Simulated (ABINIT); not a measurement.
HgS:

```
CELL_PARAMETERS angstrom
0.00000 2.79076 2.79076
2.79076 0.00000 2.79076
2.79076 2.79076 0.00000
ATOMIC_POSITIONS crystal
Hg 0.00000 0.00000 0.00000
S 0.50000 0.50000 0.50000
```

Measurements of this composition are mostly on another form, of space group No. 152.

Base run:

| Property | Result |
| --- | --- |
| Program | ABINIT 10.8.3 (patched build) |
| Functional | LDA-PZ |
| Potentials or basis | JTH PAW LDA v2.0 |
| Cutoff | 544 eV |
| k mesh | 8 × 8 × 8 |
| Occupations | fermi-dirac, width 0.05 eV |
| Spin | no spin polarisation |

Its results: band gap on the k mesh none (metal or under the smearing width); pressure -7.0 GPa.

The run is repeated on the same cell with these changes: functional from LDA-PZ to BP86; potentials or basis from JTH PAW LDA v2.0 to JTH PAW PBE v2.0. What comes out?

Band gap on the k mesh none (metal or under the smearing width); pressure 0.1 GPa.

Caveats: spin-orbit coupling is left out, which moves the levels of the heavy elements; the PAW data sets were made with another functional, which shifts forces and pressure a little (some runs).

Wall time of the runs with 2 atoms in the input: LDA-PZ band structure, 68 s; BP86 band structure, 68 s. They ran on one thread of Arm Neoverse V2. Launch command: `abinit run.abi > log 2>&1`. This isn't a like-for-like benchmark. The hosts were shared with other jobs, which can slow a run.
